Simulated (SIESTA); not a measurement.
VClO in SIESTA: the effect of functional

Crystal: VClO.

```xyz
6
Lattice="3.3000 0.0000 0.0000 0.0000 3.7800 0.0000 0.0000 0.0000 7.9100" Properties=species:S:1:pos:R:3 pbc="T T T"
V     1.6500    0.0000    7.0019
V     0.0000    1.8900    0.9081
Cl    0.0000    0.0000    5.3163
Cl    1.6500    1.8900    2.5937
O     0.0000    0.0000    0.3623
O     1.6500    1.8900    7.5477
```

Alike in all runs:

| Quantity | Value |
| --- | --- |
| Program | SIESTA 5.4.2 |
| Task | band structure |
| Basis | DZP (energy shift 0.003 Ry; two zetas on semicore shells) |
| Grid cutoff | 800 Ry |
| Energy shift | 0.003 Ry |
| k mesh | 8 × 7 × 4 |
| Occupations | fermi-dirac, width 0.05 eV |
| Spin | collinear spin, ferromagnetic start |
| Starting moments | [2.0, 2.0, 0.0, 0.0, 0.0, 0.0] μB |

```tsv
functional	potentials or basis	pressure (GPa)	largest force (eV/Å)
AM05	PseudoDojo 0.4 standard (PBEsol files)	-0.8	0.25
BLYP	PseudoDojo 0.4 standard (PBE files)	?	?
vdW-DF-cx	PseudoDojo 0.4 standard (PBE files)	-0.2	0.16
```

Q: What does the run with functional BLYP give?

A: Pressure 7.5 GPa; largest force 0.50 eV/Å.

Caveats: the potentials were made for another functional, which shifts forces and pressure; the basis of atomic orbitals isn't converged, which shifts pressures, moduli and gaps.

Wall times with 6 atoms in the input: AM05 band structure, 4.4 min; BLYP band structure, 6.4 min; vdW-DF-cx band structure, 10 min. They ran on one thread of Intel Xeon Platinum 8375C (Ice Lake). Launch command: `siesta < VClO.fdf > VClO.out 2>&1`. This isn't a like-for-like benchmark. The hosts were shared with other jobs, which can slow a run.
